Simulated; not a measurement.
# MoH8N2O4, one structure, two calculations

Cell: a computed structure from the Materials Project (it need not be an observed phase), taken as it stands.

```cif
data_MoH8N2O4
_symmetry_space_group_name_H-M 'C2/m'
_symmetry_Int_Tables_number 12
_cell_length_a 12.1056
_cell_length_b 7.2047
_cell_length_c 7.9587
_cell_angle_alpha 90.000
_cell_angle_beta 116.410
_cell_angle_gamma 90.000
loop_
_atom_site_label
_atom_site_type_symbol
_atom_site_symmetry_multiplicity
_atom_site_Wyckoff_symbol
_atom_site_fract_x
_atom_site_fract_y
_atom_site_fract_z
H1 H 4 i 0.5312 0.0000 0.1828
H3 H 4 i 0.3317 0.0000 0.1045
H5 H 8 j 0.3868 0.1136 0.6172
H9 H 4 i 0.8678 0.0000 0.9153
H11 H 8 j 0.2029 0.1165 0.2936
H15 H 4 i 0.0657 0.0000 0.2329
Mo Mo 4 i 0.7917 0.0000 0.2487
N19 N 4 i 0.6128 0.0000 0.3042
N21 N 4 i 0.8496 0.0000 0.7723
O23 O 4 i 0.8967 0.0000 0.1444
O25 O 8 j 0.6720 0.7053 0.6135
O29 O 4 i 0.6456 0.0000 0.9985
```

One atom of each set is listed; the run and its k-mesh use a cell of 30 atoms with edges of 7.04, 7.04, 7.96 Å.

First run. All values are calculated (DFT, PBE, plane waves and PAW, scalar-relativistic, 420 eV cutoff, Γ-centred 4×4×3 k-points, Fermi–Dirac smearing 0.02 eV), not measured.

```csv
site,V_zz (10²¹ V/m²),η
H1,3.10,0.07
H3,4.26,0.06
H5,3.20,0.09
H9,2.14,0.04
H11,2.64,0.02
H15,2.61,0.02
Mo,7.02,0.80
N19,-4.63,0.12
N21,-0.56,0.21
O23,2.96,0.92
O25,-2.02,0.66
O29,11.25,0.48
```

Second run. The same atoms and settings, except that the functional is r2SCAN and the cutoff is 500 eV.

Task: Given the first result, estimate the second.

Result: 

```tsv
site	V_zz	η	change of V_zz
H1	3.03	0.08	-0.07
H3	4.18	0.06	-0.08
H5	3.14	0.09	-0.06
H9	2.06	0.05	-0.08
H11	2.56	0.02	-0.08
H15	2.53	0.02	-0.08
Mo	6.68	0.86	-0.34
N19	-4.87	0.12	-0.24
N21	-0.56	0.13	0.00
O23	2.92	0.97	-0.04
O25	-2.16	0.79	-0.14
O29	11.62	0.46	+0.37
```

The largest change of V_zz is on O29, from 11.25 to 11.62. In per cent, |V_zz| changes by -4 to -2 on H, -5 on Mo, 0 to +5 on N, -1 to +7 on O (all sites that start above 0.5).

Without spin–orbit coupling (the program notes it for Mo) the gradients can shift by some per cent, and by up to a factor of two, as the program warns. The lattice is static: at room temperature ammonium and NH₃ may turn and average the couplings of their hydrogen.
For the first run: The largest force is 0.9 eV/Å, so the atoms aren't at the calculated equilibrium and relaxing them would move these values.
For the second run: At this cell the principal stresses reach 6 GPa in size with r2SCAN, which can matter for small gradients. The largest force is 1.4 eV/Å, so the atoms aren't at the calculated equilibrium and relaxing them would move these values.

Run times: of two timed runs behind this (inputs of 30 atoms), the shorter took 39 s of wall time and the longer 78 s, on one thread of Intel Xeon Platinum 8375C (Ice Lake). Launch command: `dft run input.yaml --threads 1 --pin off --max-ram 2560MiB --backend cpu --events-out ev --progress --plain --runs-dir out`. The hosts were shared, and the program was a development build.
